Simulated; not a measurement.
# SnS (F-43m): notebook

The runs below take SnS through single point, with HSE06 form with a typed share of exact exchange.

Program: an electronic-structure code. These are calculated values, not measurements. Logs are shortened: lines on timing, memory, paths and dates and some standing lists are left out, and cuts for length are marked.

## (1) The structure

It takes space group F-43m (No. 216, cubic). The conventional cell has a = 6.530 Å, b = 6.530 Å, c = 6.530 Å, α = 90.00°, β = 90.00°, γ = 90.00°. Around Sn (site symmetry -43m) lie 4 S at 2.83 Å. S (site symmetry -43m) has 4 Sn at 2.83 Å as nearest neighbours.

Measurements of this composition are mostly on another form, of space group No. 62.

## (2) Single point, HSE06 form with a typed share of exact exchange

Input file input.yaml:

```yaml
crystal:
  lattice:
    - [0.0, 3.265142, 3.265142]
    - [3.265142, 0.0, 3.265142]
    - [3.265142, 3.265142, 0.0]
  atoms:
    - { symbol: Sn, position: [0.0, 0.0, 0.0] }
    - { symbol: S, position: [0.25, 0.25, 0.25] }
hamiltonian:
  xc: { exchange: pbe, correlation: pbe, exx: { coeff: 0.15, omega: 0.2 } }
  pseudopotentials: { kind: paw }
kpoints:
  mp_grid: { grid: [4, 4, 4] }
scf:
  occupations: { method: fermi_dirac, width: 0.05 }
output:
  forces: true
  stress: true
  eigenvalues: true
```

Potentials or basis: built-in PAW.

Launch:

```sh
$ dft run input.yaml --threads 2 --pin off --max-ram 5632MiB --backend cpu --events-out ev --progress --plain --runs-dir out
```

Standard output:

```text
Warning: output.stress: scf.convergence.dr2_threshold = 1e-7 eV (the SCF's general default) is looser than the 2e-10 eV advised for a printed stress (1e-10 eV for each atom of the cell: 2). What an SCF threshold leaves in a stress goes as its square root, and in the free energy as the threshold itself, and one threshold admits the most on a small cell: of the crystals measured, under no hybrid functional and no lock of the moments, on runs that ended without the residual-converged pass, on stresses that held no estimate of that error, the worst erred by over 100 MPa in a component at 1e-7 eV an atom and by under 5 at 1e-10. Set scf.convergence.dr2_threshold to 2e-10 eV or tighter. The threshold is an SCF's pass mark: one that does not reach it within its budget of iterations ends unconverged, or closes short of it on a stop that the run arms, and scf.convergence.dr2_threshold's page says what that costs each kind of run
Warning: output.stress: scf.exx.energy_threshold = 1e-6 eV is looser than the 2e-8 eV advised for a stress under a hybrid functional (1e-8 eV for each atom of the cell: 2). Every SCF of the exchange loop can meet its threshold on dr2 while the loop round them stops early: no threshold on dr2 bounds what that leaves in the stress. Set scf.exx.energy_threshold to 2e-8 eV or tighter. The threshold is the loop's pass mark: a loop that does not reach it within its budget of cycles ends unconverged, and scf.exx.energy_threshold's page has the law
Warning: RAYON_NUM_THREADS=2 ignored (pool sized by the plan → 2); use --threads N
Engine: dft, x86_64-unknown-linux-gnu
Pseudopotentials: kind: paw
Pseudopotential: Sn, paw, valence charge 14, recommended cutoff 420 eV (normal), Sn.paw
Pseudopotential: S, paw, valence charge 6, recommended cutoff 420 eV (normal), S.paw
Functional definition: unnamed
  parameter a_1 = 0.15
  parameter omega_1 = 0.2/angstrom
  exchange = pbe_x + (-a_1)*pbe_x_sr(omega_1) + a_1*exact_x_sr(omega_1)
  correlation = pbe_c
Crystal: 2 atoms, lattice volume = 69.620 Å³
Basis set: ecut = 420 eV, 1363 PW (Γ), exchange–correlation on 64×64×64 points (8 copies of the dense FFT grid, shifted against one another)
Bands: 14, of which v1, the nominal top of the filled ones, is band 10 counted from 1 (9 counted from 0)
Symmetry: 24 space group operations
Space group: F-43m (ITA 216), of the structure as read, at distance tolerance 4.1e-5 Å
k-points: 8 of 64 (time reversal used)
Non-local potential: Sn, projectors of the file, l = 0: 2, l = 1: 2, l = 2: 2, l = 3: 2
Non-local potential: S, projectors of the file, l = 0: 2, l = 1: 2, l = 2: 2
PAW form: soft (Blöchl's): semilocal exchange-correlation on the pseudo side does not see the compensation charge
PAW frozen core: Sn, regenerated for the run's functional, and the local potential with it (the file was generated under x = pbe(κ = 0.804, μ = 0.2195149727645171), c = pbe(β = 0.06672455060314922))
PAW frozen core: S, regenerated for the run's functional, and the local potential with it (the file was generated under x = pbe(κ = 0.804, μ = 0.2195149727645171), c = pbe(β = 0.06672455060314922))
PAW one-centre angular grid: Sn, 590 points (default); XC on 64 Gauss nodes
PAW one-centre angular grid: S, 110 points (default); XC on 64 Gauss nodes
Initial density: superposition of atomic densities (neutral atoms: chi_scale 0, normalization atom), corrected by the library's trained network
Initial wavefunctions: pseudopotential atomic-orbital guess
Functional: x = pbe(κ = 0.804, μ = 0.2195149727645171), c = pbe(β = 0.06672455060314922), warm-up for x = pbe(κ = 0.804, μ = 0.2195149727645171) + 0.15 (exact − pbe) at short range (hse, ω = 0.2 Å⁻¹), c = pbe(β = 0.06672455060314922)
SCF iter   1: F=—  HF=-6926.637029 eV  |F-HF|=—  |Δ(HF+E_count)|=         —  Δρ=1.92e-3  dr2=6.66e-3  ethr=1.77e-3  ⟨swp⟩=10.5  Hψ=512  notcnv=0
preconditioner: auto → none  [insulator: Δε(μ)=0.207 eV  Ē_g=8.845 eV  σ=0.050 eV  W_gap=0.76  n_scr=14 (ndim 8)  ℏωp=14.1 eV  f_vac=0.102  D(μ)=0.52/eV (n_scr^D=0)]
SCF iter   2: F=—  HF=-6926.638041 eV  |F-HF|=—  |Δ(HF+E_count)|=   1.01e-3  Δρ=1.42e-3  dr2=2.42e-3  ethr=3.33e-5  ⟨swp⟩=4.1  Hψ=306  notcnv=0  defer=8
iter 3 solved again at ethr=1.20e-6 eV; its pass at ethr=1.21e-5 eV (dr2=2.40e-4 eV) is discarded
SCF iter   3: F=—  HF=-6926.637726 eV  |F-HF|=—  |Δ(HF+E_count)|=   3.15e-4  Δρ=4.42e-4  dr2=2.39e-4  ethr=1.20e-6  ⟨swp⟩=2.5  Hψ=432  notcnv=0  defer=1
[... 26 lines left out ...]
preconditioner: auto → none  [insulator: Δε(μ)=0.410 eV  Ē_g=9.570 eV  σ=0.050 eV  W_gap=0.97  n_scr=14 (ndim 8)  ℏωp=14.1 eV  f_vac=0.127  D(μ)=0.09/eV (n_scr^D=0)]
SCF iter   2: F=-6929.262203 eV  HF=-6929.262203 eV  |F-HF|=8.61e-10  |Δ(HF+E_count)|=   8.52e-8  Δρ=4.32e-6  dr2=5.88e-9  ethr=2.52e-10  ⟨swp⟩=4.5  Hψ=334  notcnv=0  defer=2
SCF 3 converged in 2 iterations: F = -6929.262203 eV  dr2 = 5.88e-9
  Residual-converged pass: ⟨swp⟩=3.4  Hψ=247  notcnv=0  max |occ|·‖R‖ = 2.2e-6 eV (tolerance 2.4e-6 eV)  dr2=5.87e-9  dr2_onsite=2.01e-9  max |Δocc| = 1.3e-12
hybrid outer 2: dexx = +3.045e-8 eV, tail = 1.60e-8 eV, Δε = 1.51e-3 eV (about 1.53e-4 eV left of the loop's levels)
hybrid SCF converged: 2 outer / 9 inner (+8 warm-up), last move |dexx| = 3.05e-8 eV, tail = 1.60e-8 eV
Stability not checked: this state was not tested for a lower state beside it, because the functional holds exact exchange (a hybrid, or Hartree-Fock), whose exchange loop this test does not read (fock_operator; see scf.lower_state_search)
Free energy (F): -6929.262203 eV
Frozen-core exchange: fock
Harris-Foulkes:  -6929.262203 eV  (|F-HF|=8.61e-10)
Internal energy: -6929.261095 eV  (E = F + TS)
E sigma→0 (E₀):  -6929.261649 eV
Entropy (-TS):   -0.001107 eV (-0.554 meV/atom)
Fermi energy:    4.925041 eV
--- Per-component energies (eV) ---
  E_band       = -193.688632
  E_kinetic    = 288.945520
  E_local      = -1433.514637  (includes V_loc(G=0)·N_el)
  E_nonlocal   = -5.107154
  E_hartree    = 755.759173
  E_xc         = -418.567594
  E_vxc        = -160.732273  (∫ρ·V_xc dr)
  E_exx        = -28.357629  (= α·E_x^exact, valence–valence)
  E_paw        = -4767.235759  (= ΣΔE_a)
  E_vpaw       = -338.082211  (= ΣTr[D̂ρ^β])
  E_aug_tail   = 0.000001  (compensation charges beyond the density's cutoff)
  E_ewald      = -1321.284484
  E_core_change = 0.101468  (= ΣΔE_core)
  E_smearing   = -0.001107  (= −TS)
  E_closure    = -0.000000  (closes the sum)
  Σ components = -6929.262203   (vs F -6929.262203, Δ=0.00e0)
--- Forces (eV/Å), atoms counted from 1 ---
  atom   1  Sn    -0.00000000    -0.00000000    -0.00000000
  atom   2  S      0.00000000    -0.00000000    -0.00000000
  max |Σ_I F_I| component: 3.33e-16 eV/Å
--- Stress (GPa, compression-positive) ---
       -0.520824      -0.000000      -0.000000
       -0.000000      -0.520824       0.000000
       -0.000000       0.000000      -0.520824
  P = ⅓ Tr σ = -0.5208 GPa (-5.208 kbar)
--- Band table (eV; the first three rows and the last of 8) ---
  k-point 0: bands = ["-18.3208", "-18.3208", "-18.3208", "-18.3047", "-18.3047", "-9.2055", "-0.5408", "2.0769", "2.0769", "2.0769", "6.8314", "6.8314", "6.8314", "10.4714"]
  k-point 1: bands = ["-18.3224", "-18.3186", "-18.3186", "-18.3044", "-18.3044", "-8.9452", "-1.8292", "1.8050", "1.8050", "2.6069", "7.0210", "7.2936", "7.2936", "11.8630"]
  k-point 2: bands = ["-18.3241", "-18.3170", "-18.3170", "-18.3036", "-18.3036", "-8.6360", "-2.8114", "1.5771", "1.5771", "2.5677", "7.5484", "7.5484", "8.2541", "11.9258"]
  k-point 7: bands = ["-18.3267", "-18.3155", "-18.3115", "-18.3060", "-18.3031", "-8.4251", "-3.0487", "0.5609", "0.6628", "4.7027", "7.0146", "7.1367", "9.3967", "10.4545"]
```

Wall time 16 s (2 threads of Intel Xeon Platinum 8259CL at 2.50GHz (Skylake/Cascade Lake), shared host); peak memory 0.83 GiB.

Results:

```yaml
Free_energy: -6929.2622 eV
Pressure: -0.5 GPa
Band_gap_on_the_k_mesh: 0.41 eV, indirect (least direct gap 1.01 eV)
```

Caveat: spin-orbit coupling is left out, which moves the levels of the heavy elements; the PAW data sets come from PBE, with cores solved anew for the run's functional, which leaves a small shift of forces and pressure; the thresholds are loose for stress. A k mesh can miss the band edges.

## (3) Single point, HSE06 form with a typed share of exact exchange

input.yaml: that of step 2 with these lines changed.

```diff
@@ -9,3 +9,3 @@
 hamiltonian:
-  xc: { exchange: pbe, correlation: pbe, exx: { coeff: 0.15, omega: 0.2 } }
+  xc: { exchange: pbe, correlation: pbe, exx: { coeff: 0.2, omega: 0.2 } }
   pseudopotentials: { kind: paw }
```

Potentials or basis: built-in PAW.

Launch:

```sh
$ dft run input.yaml --threads 2 --pin off --max-ram 5632MiB --backend cpu --events-out ev --progress --plain --runs-dir out
```

It took 16 s on 2 threads of Intel Xeon Platinum 8259CL at 2.50GHz (Skylake/Cascade Lake), shared host; peak memory 0.84 GiB.

It converged, with:

```yaml
Free_energy: -6930.1454 eV
Pressure: -0.6 GPa
Band_gap_on_the_k_mesh: 0.49 eV, indirect (least direct gap 1.11 eV)
```

Levels at points of the mesh, in eV from the valence-band top:
```csv
k point,band 7,band 8,band 9,band 10,band 11,band 12,band 13,band 14
"(0.00, 0.00, 0.00)",-5.32,-2.71,-2.71,-2.71,2.24,2.24,2.24,5.88
"(0.00, 0.00, -0.50)",-7.67,-3.21,-3.21,-2.16,2.96,2.96,3.68,7.34
"(0.00, -0.50, -0.50)",-7.95,-3.93,-3.93,-0.62,0.49,5.10,5.10,6.05
```

Caveat: spin-orbit coupling is left out, which moves the levels of the heavy elements; the PAW data sets come from PBE, with cores solved anew for the run's functional, which leaves a small shift of forces and pressure; the thresholds are loose for stress. A k mesh can miss the band edges.
